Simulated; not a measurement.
## Ba$_{3}$MgTa$_{2}$O$_{9}$: levels and charges under dearer methods

A database entry relaxed whole under r2SCAN at zero pressure (P-3m1, No. 164):

```
Ba Mg Ta O
1.0
     5.78036    0.00000    0.00000
    -2.89018    5.00594    0.00000
     0.00000    0.00000    7.10349
Ba Mg Ta O
3 1 2 9
Direct
  0.33333 0.66667 0.66360
  0.66667 0.33333 0.33640
  0.00000 0.00000 0.00000
  0.00000 0.00000 0.50000
  0.33333 0.66667 0.17683
  0.66667 0.33333 0.82317
  0.50000 0.00000 0.00000
  0.00000 0.50000 0.00000
  0.50000 0.50000 0.00000
  0.17196 0.34392 0.32468
  0.65608 0.82804 0.32468
  0.17196 0.82804 0.32468
  0.34392 0.17196 0.67532
  0.82804 0.65608 0.67532
  0.82804 0.17196 0.67532
```

Its volume is 13.70 Å³ an atom, +0.4 % against the entry's 13.65, a cell as deposited in COD (2004).

Single points on this cell with plane-wave PAW DFT (r2SCAN 500 eV, hybrids 420 eV; fermi-dirac occupations of width 0.020 eV; no moments): r2SCAN on a 6×6×4 Γ-centred mesh; r2SCAN with spin-orbit coupling on a 6×6×2 Γ-centred mesh; HSE06 on a 6×6×2 Γ-centred mesh; PBE0 on a 6×6×2 Γ-centred mesh.

**Question.** How do gap, pressure and charges move from level to level?

**Answer.** The runs give:

| level | gap (eV), or kind | pressure (GPa) | Bader charge of Ba (e) | Bader charge of Mg (e) | Bader charge of Ta (e) | Bader charge of O (e) |
| --- | --- | --- | --- | --- | --- | --- |
| r2SCAN | 3.90 | 0.0 | +1.59 | +1.77 | +2.96 | -1.38 |
| r2SCAN with spin-orbit coupling | 3.82 | -0.1 | +1.59 | +1.77 | +2.96 | -1.38 |
| HSE06 | 4.89 | -1.0 | +1.60 | +1.76 | +3.01 | -1.40 |
| PBE0 | 5.65 | -1.0 | +1.60 | +1.76 | +3.02 | -1.40 |

Under r2SCAN the gap is 3.90 eV, over mesh and band path. HSE06 moves it by +0.99 eV and PBE0 by +1.75 eV; PBE0 keeps its exact exchange at long range, which widens the gap over HSE06's by 0.76 eV on their common mesh. Spin-orbit coupling moves the r2SCAN gap by -0.08 eV. The charge on Ta goes from +2.96 to +3.01 e under HSE06.

Caveats: the relaxation kept the start's symmetry; HSE06 is read on its mesh and at the zone's corners, PBE0 on its mesh alone; hybrid pressures are good to a few tenths of a GPa; pressure is positive in compression.

Timing: 5 timed runs behind this (inputs of 15 atoms) needed 38 s to 5.2 min of wall time each (median 1.8 min), on 6 threads of Intel Xeon Platinum 8488C (Sapphire Rapids). Launch command: `dft run input.yaml --threads 6 --pin off --max-ram 14336MiB --backend cpu --events-out ev --progress --plain --runs-dir out`. The hosts were shared with other jobs. The program was a development build.
